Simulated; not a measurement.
**MnNi: a sweep of one setting**

```
CELL_PARAMETERS angstrom
2.98000 0.00000 0.00000
0.00000 2.98000 0.00000
0.00000 0.00000 2.98000
ATOMIC_POSITIONS crystal
Mn 0.00000 0.00000 0.00000
Ni 0.50000 0.50000 0.50000
```

Atom numbers follow the list: Mn1, Ni2.

The cell comes from COD entry 1523523, which wasn't checked; take it as a given geometry.

The magnetic state is the one reached from the start moments; no search over orders was made, so it needn't be the ground state.

These are results of DFT, PBE, all-electron LAPW, scalar-relativistic, not measurements.

The runs use a Γ-centred 14×14×14 k mesh, Fermi–Dirac smearing of 0.08 eV, basis error target 0.5 meV/atom, spin-polarised from start moments Mn1 4, Ni2 1.5 μB. One setting is then changed at a time.

```tsv
LAPW cutoff (eV)	free energy less the base's (meV/atom)	P (GPa)	moment (μB)
303 (base)	0.0	-7.99	4.484
180	?	?	4.484
220	1.6	-7.97	4.484
400	-0.1	-7.99	4.484
500	-0.1	-7.99	4.484
```

(1) Fill in "free energy less the base's (meV/atom)" for the row "180".

(2) Fill in "P (GPa)" for the row "180".

## Answers

(1) 7.6.

(2) -7.89.

Cost: 5 timed runs behind this (inputs of 2 atoms) took 61 s to 2.1 min of wall time each (median 84 s), on one thread (processor not recorded). The program was a development build.
